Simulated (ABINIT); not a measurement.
CuPd (Skaergaardite), 2 atoms in the cell. It takes space group Pm-3m (No. 221, cubic). The conventional cell has a = 2.988 Å, b = 2.988 Å, c = 2.988 Å, α = 90.00°, β = 90.00°, γ = 90.00°. Pd (site symmetry m-3m) has 8 Cu at 2.59 Å as nearest neighbours. Around Cu (site symmetry m-3m) lie 8 Pd at 2.59 Å. 

| Property | Result |
| --- | --- |
| Program | ABINIT 10.8.3 (patched build) |
| Task | single point |
| Functional | PBEsol |
| Potentials or basis | PseudoDojo NC SR PBEsol v0.4.1 standard |
| Cutoff | 1252 eV |
| k mesh | 9 × 9 × 9 |
| Occupations | fermi-dirac, width 0.05 eV |
| Spin | no spin polarisation |

Potentials or basis: PseudoDojo NC SR PBEsol v0.4.1 standard.

The run is started by

```sh
$ abinit run.abi > log 2>&1
```

Hardware: 1 thread of AMD EPYC 7R43 64-Core Processor (Zen 3), on a shared host.

Task: How long does it take, and how much memory?

Result: Run time: 83 s on 1 thread of AMD EPYC 7R43 64-Core Processor (Zen 3), on a shared host, peak memory 0.09 GiB. Counts: scf iterations 12, mpi ranks 1, k points 35, bands 23, plane waves 2698.
